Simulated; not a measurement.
The cell is SrHfO3 (Pnma) from a database structure; cell and atoms were relaxed with r2SCAN. Space group Pnma (No. 62), orthorhombic; conventional cell a = 5.798 Å, b = 8.164 Å, c = 5.768 Å, 13.65 Å³ an atom. Around Sr lie 8 O at 2.53–2.89 Å; around Hf lie 6 O at 2.08 Å; around O lie 2 Hf at 2.08 Å and 3 Sr at 2.56–2.89 Å; around O lie 2 Hf at 2.08 Å and 2 Sr at 2.53–2.69 Å.

4 runs of the program on this cell differ in the functional (and in the settings that go with it). Levels are in eV from each run's valence top; v1 is the last filled band, c1 the first empty one.

Run A, mean stress 0.0 GPa (compression positive):
```
point     v2     v1    c1    c2
    Γ  -0.04   0.00  6.61  6.66
    X  -0.21  -0.21  7.81  7.81
    S  -0.30  -0.30  8.25  8.25
    Y  -0.06  -0.06  6.90  6.90
    Z  -0.21  -0.21  7.77  7.77
    U  -0.01  -0.01  7.08  7.08
```

Run B, mean stress +3.9 GPa (compression positive):
```
point     v2     v1    c1    c2
    Γ  -0.04   0.00  4.23  4.27
    X  -0.22  -0.22  5.34  5.34
    S  -0.30  -0.30  5.77  5.77
    Y  -0.08  -0.08  4.49  4.49
    Z  -0.23  -0.23  5.32  5.32
    U  -0.04  -0.04  4.66  4.66
```

Run C, mean stress 0.0 GPa (compression positive):
```
point     v2     v1    c1    c2
    Γ  -0.04  -0.01  5.85  5.91
    X  -0.21  -0.21  7.04  7.04
    S  -0.30  -0.30  7.48  7.48
    Y  -0.05  -0.05  6.14  6.14
    Z  -0.21  -0.21  7.00  7.00
    U   0.00   0.00  6.32  6.32
```

Run D, mean stress 0.0 GPa (compression positive):
```
point     v2     v1    c1    c2
    Γ  -0.04   0.00  4.78  4.83
    X  -0.21  -0.21  5.90  5.90
    S  -0.29  -0.29  6.35  6.35
    Y  -0.07  -0.07  5.04  5.04
    Z  -0.22  -0.22  5.87  5.87
    U  -0.02  -0.02  5.21  5.21
```

**Question.** Match the runs to PBE, r2SCAN, HSE06, PBE0.

**Answer.** A is PBE0, B is PBE, C is HSE06, D is r2SCAN. In order of the gap: PBE 4.23, r2SCAN 4.78, HSE06 5.85, PBE0 6.61 eV.

Spin-unpolarised throughout; all numbers are computed.

Spin-orbit coupling is left out, which matters wherever the heavy atoms make up the band edges.

The stress of a hybrid is loosely converged in these runs.

The meshes of the hybrids are coarse, so their gaps aren't converged to the digits shown.

Wall time of the runs with 20 atoms in the input: r2SCAN single point, 6.9 s; PBE band structure, 15 s; r2SCAN relaxation, 25 s; PBE relaxation, 32 s; HSE06 single point, 2.5 min; PBE0 single point, 2.9 min. They ran on one NVIDIA H100 GPU, with 2 threads of AMD EPYC 7R13 (Zen 3). The times give a sense of scale, and aren't a controlled comparison. The hosts were shared, so the times are rough. The program was a development build.
